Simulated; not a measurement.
The system is MnAu.

```xyz
2
Lattice="3.1887 0.0000 0.0000 0.0000 3.1887 0.0000 0.0000 0.0000 3.3099" Properties=species:S:1:pos:R:3 pbc="T T T"
Au    0.0000    0.0000    0.0000
Mn    1.5944    1.5944    1.6549
```

The cell comes from a database or a generator and needn't be the stable form of this composition.

Base run:

* Program: an electronic-structure code
* Functional: PBEsol
* Potentials or basis: all-electron LAPW, non-relativistic
* Cutoff: 248 eV (chosen from the basis error)
* Basis error allowed: 0.001 eV/atom
* k mesh: 8 × 8 × 8
* Occupations: fermi-dirac, width 0.05 eV
* Spin: collinear spin, ferromagnetic start
* Starting moments: [0.0, 4.0] μB

Its results: pressure 6.1 GPa; net moment 3.99 μB per cell; site moments Au +0.03; Mn +3.92 μB.

Problem. The run is repeated on the same cell with these changes: potentials or basis from all-electron LAPW, non-relativistic to all-electron LAPW, scalar-relativistic. What comes out?

Solution. Pressure -7.8 GPa; net moment 4.11 μB per cell; site moments Au +0.07; Mn +3.99 μB.

Caveats: relativity is left out, which matters for the heavier elements (some runs).

Cost: of two timed runs behind this (PBEsol band structure; inputs of 2 atoms), the shorter needed 34 s of wall time and the longer 35 s, on 2 threads of Arm Neoverse V2. The hosts were shared, so the times are rough. The program was a development build.
